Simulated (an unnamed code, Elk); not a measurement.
unnamed-code LAPW against Elk on AgBr

```
Ag Br
1.0
     0.00000    2.88605    2.88605
     2.88605    0.00000    2.88605
     2.88605    2.88605    0.00000
Ag Br
1 1
Direct
  0.50000 0.50000 0.50000
  0.00000 0.00000 0.00000
```

Atom numbers follow the list: Ag1, Br2.

Conventional cell: a = 5.772 Å, b = 5.772 Å, c = 5.772 Å, α = 90.00°, β = 90.00°, γ = 90.00°. Ag (atom 1) is surrounded by 6 Br at 2.89 Å. Around Br (atom 2) lie 6 Ag at 2.89 Å.

The cell is COD entry 9011682, as deposited and not checked against the literature; nothing was relaxed.

Methods: DFT, PBE, all-electron LAPW, scalar-relativistic (unnamed code); DFT, PBE, all-electron APW+lo, Dirac cores, scalar-relativistic bands (Elk 11.2.3 with local patches).

For LAPW: a Γ-centred 7×7×7 k mesh, Fermi–Dirac smearing of 0.02 eV, basis error target 0.5 meV/atom, no spin polarisation. Elk uses a Γ-centred 7×7×7 k mesh, Fermi–Dirac smearing of 0.0136 eV, R·Kmax = 8 on the mean sphere radius, lmax = 10.

Levels are in eV from the valence-band top of each run, named by the unnamed code's filling and matched by band index.

Give the gap or its absence and band levels at some symmetry points as each program finds them.

Gap: 0.68 eV, indirect from L (0.5, 0.5, 0.5) to Γ.
```
                                         quantity  unnamed    Elk  difference
                                    band gap (eV)   0.677   0.671      -0.006
third level below zero at W (0.500, 0.250, 0.750)  -2.234  -2.232      +0.002
  highest filled level at W (0.500, 0.250, 0.750)  -1.484  -1.483      +0.001
    lowest empty level at W (0.500, 0.250, 0.750)   3.765   3.754      -0.011
     third empty level at W (0.500, 0.250, 0.750)   7.674   7.685      +0.011
third level below zero at L (0.500, 0.500, 0.500)  -2.100  -2.097      +0.003
    lowest empty level at L (0.500, 0.500, 0.500)   3.783   3.784      +0.001
     third empty level at L (0.500, 0.500, 0.500)   6.801   6.796      -0.005
third level below zero at U (0.625, 0.250, 0.625)  -2.167  -2.164      +0.003
  highest filled level at U (0.625, 0.250, 0.625)  -1.170  -1.170       0.000
    lowest empty level at U (0.625, 0.250, 0.625)   2.980   2.969      -0.011
```

How closely do the listed levels (all under 8 eV) agree, and where least?

On average within 5 meV; the largest difference is 11 meV, for the lowest empty level at W (0.500, 0.250, 0.750). Mesh, smearing or basis can differ between the runs, so the differences give a measure of numerical error and don't rank the programs.

Wall-clock with 2 atoms in the input: unnamed code, 16 s on one thread of Arm Neoverse V1. Time covers all that its run computed. The hosts were shared with other jobs. The unnamed code was a development build.
